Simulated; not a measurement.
Crystal: AgI (Iodargyrite).

```
I Ag
1.0
     4.59000    0.00000    0.00000
    -2.29500    3.97506    0.00000
     0.00000    0.00000    7.52000
I Ag
2 2
Cartesian
  0.0000 2.6500 3.7600
  2.2950 1.3250 0.0000
  0.0000 2.6500 0.9776
  2.2950 1.3250 4.7376
```

```yaml
Program: an electronic-structure code
Task: single point
Functional: PBE
Potentials_or_basis: built-in PAW
Cutoff: "420 eV (not typed: the program's choice for these potentials)"
k_mesh: 7 × 7 × 4
Occupations: fermi-dirac, width 0.05 eV
Spin: no spin polarisation
```

On this cell: pressure 1.8 GPa; largest force 0.082 eV/Å; band gap on the k mesh 1.38 eV, direct.

The same run follows on a disturbed copy (atoms moved at random, drawn with an rms of 0.05 Å):

```
CELL_PARAMETERS angstrom
4.59000 0.00000 0.00000
-2.29500 3.97506 0.00000
0.00000 0.00000 7.52000
ATOMIC_POSITIONS crystal
I 0.34713 0.67154 0.49694
I 0.66663 0.33351 0.00054
Ag 0.33122 0.66982 0.12828
Ag 0.66650 0.32868 0.62817
```

Problem. What changes?

Solution. The energy moves by +1.2 meV/atom; pressure 1.8 GPa; largest force 0.202 eV/Å; band gap on the k mesh 1.36 eV, direct.

Forces in eV/Å, atoms in the order of the input:
```
I   -0.097 -0.094  0.151
I   -0.020  0.039 -0.016
Ag   0.027 -0.029 -0.100
Ag   0.089  0.084 -0.035
```

Stress tensor (GPa, compression positive):
```
 1.45 -0.14  0.16
-0.14  1.89  0.07
 0.16  0.07  2.20
```

Caveats: odd divisions of the mesh miss points on the zone boundary, where band edges often lie, so the gap on the mesh can be too wide; spin-orbit coupling is left out, which moves the levels of the heavy elements.

Of two timed runs behind this (PBE single point; inputs of 4 atoms), the shorter took 8.6 s of wall time and the longer 39 s, on one thread of Intel Xeon at 2.3 GHz. Launch command: `dft run input.yaml --threads 1 --pin off --max-ram 3584MiB --backend cpu --events-out ev --progress --plain --runs-dir out`. The hosts were shared, so the times are rough. The program was a development build.
